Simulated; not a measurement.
CaFe2P2 (ThCr2Si2-type structure)

**What was measured.** A cell as deposited of tetragonal CaFe2P2 (space group I4/mmm), temperature not stated, from the Crystallography Open Database (1980), has a, c = 3.855, 9.985 Å and 14.84 Å³/atom.

Computed with an electronic-structure code (plane waves, PAW, 420 eV cutoff): PBE, scalar-relativistic, collinear spin, 10×10×10 k-mesh, Gaussian smearing of 0.05 eV. The datasets are the program's generated set soft_2.

Space group I4/mmm (No. 139). a = 3.827 Å, b = 3.827 Å, c = 9.915 Å, α = 90.00°, β = 90.00°, γ = 90.00°
```json
{"atom": "Ca", "site": "2a", "symmetry": "4/mmm", "x": "0.0000", "y": "0.0000", "z": "0.0000"}
{"atom": "Fe", "site": "4d", "symmetry": "-4m2", "x": "0.0000", "y": "0.5000", "z": "0.2500"}
{"atom": "P", "site": "4e", "symmetry": "4mm", "x": "0.0000", "y": "0.0000", "z": "0.3593"}
```

The start was a prototype's sites filled with these elements; the Crystallography Open Database holds the compound in this structure.

Magnetic state: non-magnetic, site spin moments none.

The cell above was scaled in volume, and shape and atoms were relaxed at each volume within its symmetry. Energies are counted from the cell above.

Cell and atoms are those of this level's equilibrium.

| V (Å³/atom) | ΔE (meV/atom) | P (GPa) |
| --- | --- | --- |
| 13.72 | 12.7 | 5.5 |
| 13.94 | ? | ? |
| 14.23 | 1.6 | 1.8 |
| 14.52 | 0.0 | 0.0 |
| 14.81 | 1.4 | -1.5 |
| 15.10 | 5.2 | -2.7 |
| 15.54 | 13.9 | -3.8 |
| 15.97 | 25.7 | -4.8 |

(1) Fill in the withheld row.

(2) Can a bulk modulus be trusted from these points?

Answers:

(1) ΔE (meV/atom): 6.5, P (GPa): 3.7.

(2) No. The energies are smooth (scatter 0.07 meV/atom), but the fit's B0′ of 9.0 is out of the usual range: the curve is too flat or too lopsided over this range, or mesh noise enters, and a third-order form can't fix it.

**Against experiment.** PBE gives 3.827, 9.915 Å and 14.52 Å³/atom, −2.1 % in volume (−0.7 % in length) from the database's cell. PBE more often overestimates volumes; a smaller cell is partly the thermal expansion and zero-point motion that the static lattice lacks. The database's entry may also be off. The run is a metal.

Cost: 8 of the runs behind this (inputs of 5 atoms) took 40 to 84 s of wall time each (median 60 s), on 4 threads of AMD EPYC 7R43 (Zen 3). Launch command: `dft run input.yaml --threads 4 --pin off --max-ram 7168MiB --backend cpu --events-out ev --progress --plain --runs-dir out`. The hosts were shared with other jobs. The program was a development build.
